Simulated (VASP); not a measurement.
Runs of VASP 6.6.1 on MoP. It takes space group P-6m2 (No. 187, hexagonal). Conventional cell: a = 3.223 Å, b = 3.223 Å, c = 3.191 Å, α = 90.00°, β = 90.00°, γ = 120.00°. Mo (site symmetry -6m2) has 6 P at 2.45 Å as nearest neighbours. P (site symmetry -6m2) is surrounded by 6 Mo at 2.45 Å. 

```tsv
task	level	potentials or basis	spin	U	cell	k mesh	cutoff (eV)	smearing	optimiser	gap on the mesh (eV)	pressure (GPa)
electrostatic potential	PW91+D4	VASP PAW PBE potentials, release 54 (Mo_sv, P)	SOC, no magnetisation	-	atoms moved at random, drawn with an rms of 0.15 Å	7 × 7 × 6	520	gaussian 0.05 eV	-	-	5.9
relaxation of cell and atoms	LDA+U	VASP PAW LDA potentials, release 54 (Mo, P)	off	Mo d U = 1 eV	relaxed	10 × 10 × 8	580	gaussian 0.05 eV	BFGS	none	-0.1
single point	PBE	VASP PAW PBE potentials, release 54 (Mo_sv, P)	off	-	as given	10 × 10 × 8	520	gaussian 0.1 eV	-	none	(a)
single point	PBE	VASP PAW PBE potentials, release 64 (Mo_sv, P)	off	-	as given	10 × 10 × 8	520	gaussian 0.02 eV	-	none	2.6
```

**Question.** Fill in the values left out.

**Answer.** (a) 2.7.

Caveats: the PAW data sets were made with another functional, which shifts forces and pressure a little (some runs); U without spin polarisation on a metal has little footing (some runs); the U is typed as a test and isn't derived for this compound (some runs).

A k mesh can miss the band edges, and rows without SOC leave out spin-orbit coupling on Mo.

A gap of «none» marks a metal or a gap under the smearing width.

The runs don't all hold the same shells in valence.

Cost: 4 timed runs behind this (inputs of 2 atoms) needed 16 s to 5.2 min of wall time each, on one MPI rank of Intel Xeon Platinum 8488C (Sapphire Rapids). For example: PBE single point (2 runs), 16 to 19 s each; LDA+U cell relaxation, 1.7 min. Launch command of the longest: `mpirun -np 1 vasp_ncl > vasp.out`. Each time covers all that its run computed. The hosts were shared with other jobs, which can slow a run.
